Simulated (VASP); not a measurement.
The system is Al2HgS4.

```
CELL_PARAMETERS angstrom
-2.74400 2.74400 5.13000
2.74400 -2.74400 5.13000
2.74400 2.74400 -5.13000
ATOMIC_POSITIONS crystal
Hg 0.00000 0.00000 0.00000
S 0.14300 0.60300 0.02000
S 0.87700 0.85700 0.46000
S 0.58300 0.12300 0.98000
S 0.39700 0.41700 0.54000
Al 0.75000 0.25000 0.50000
Al 0.50000 0.50000 0.00000
```

Base run:

```yaml
Program: VASP 6.6.1
Functional: PBE
Potentials_or_basis: VASP PAW PBE potentials, release 64 (Hg, S, Al)
Cutoff: 520 eV
k_mesh: 7 × 7 × 7
Occupations: fermi-dirac, width 0.05 eV
Spin: no spin polarisation
```

Its results: band gap on the k mesh 2.25 eV, direct; pressure 0.9 GPa; largest force 0.756 eV/Å.

Task: The run is repeated on the same cell with these changes: functional from PBE to RPBE; occupations from fermi-dirac, width 0.05 eV to gaussian, width 0.1 eV. What comes out?

Result: Band gap on the k mesh 2.37 eV, direct; pressure 2.8 GPa; largest force 0.790 eV/Å.

Caveats: spin-orbit coupling is left out, which moves the levels of the heavy elements; an odd mesh through Γ misses points on the zone boundary, where band edges often lie; the PAW data sets were made with another functional, which shifts forces and pressure a little (some runs).

Wall time of the runs with 7 atoms in the input: RPBE single point, 3.1 min on one MPI rank of Intel Xeon 6975P-C (Granite Rapids); PBE single point, 5.7 min on one MPI rank of Intel Xeon Platinum 8259CL (Skylake/Cascade Lake). Launch command: `mpirun -np 1 vasp_std > vasp.out`. This isn't a like-for-like benchmark. The hosts were shared with other jobs, which can slow a run.
